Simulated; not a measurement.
**LiCd under changes of volume**

One of the cells (18.503 Å³/atom); the others are scaled copies at fixed shape and fractional positions:

```
Cd Li
1.0
     0.00000    3.33242    3.33242
     3.33242    0.00000    3.33242
     3.33242    3.33242    0.00000
Cd Li
2 2
Direct
  0.00000 0.00000 0.00000
  0.25000 0.25000 0.25000
  0.50000 0.50000 0.50000
  0.75000 0.75000 0.75000
```

The cell comes from a database or a generator and needn't be the stable form of this composition.

* Program: an electronic-structure code
* Functional: PBE
* Potentials or basis: built-in PAW
* Cutoff: 420 eV (not typed: the program's choice for these potentials)
* k mesh: 7 × 7 × 7
* Occupations: fermi-dirac, width 0.05 eV
* Spin: no spin polarisation

| volume (Å³/atom) | energy over the lowest point (meV/atom) | pressure (GPa) |
| --- | --- | --- |
| 17.393 | ? | ? |
| 17.763 | 10.59 | 2.9 |
| 18.133 | 5.08 | 2.0 |
| 18.503 | 1.63 | 1.1 |
| 18.873 | 0.00 | 0.4 |
| 19.243 | 0.00 | -0.3 |
| 19.614 | 1.44 | -0.9 |

**Question.** What does the run at 17.393 Å³/atom give?

**Answer.** Energy over the lowest point 18.40 meV/atom; pressure 4.0 GPa.

Worked out: A Birch-Murnaghan fit of order 3 (a polynomial in V^(-2/3)) to the other rows has its minimum at 19.06 Å³/atom with B0 = V·E''(V) = 34 GPa and B' = 5.1. It gives 18.42 meV/atom at 17.393 Å³/atom, against the run's 18.40, and -dE/dV = 3.9 GPa, against 4.0.

Energies are extrapolated to zero smearing.

Timing: 7 timed runs behind this (PBE single point; inputs of 4 atoms) took 0.97 to 1.4 s of wall time each (median 1.1 s), on 2 threads of Arm Neoverse V2. Launch command: `dft run input.yaml --threads 2 --pin off --max-ram 5120MiB --backend cpu --events-out ev --progress --plain --runs-dir out`. The hosts were shared, so the times are rough. The program was a development build.
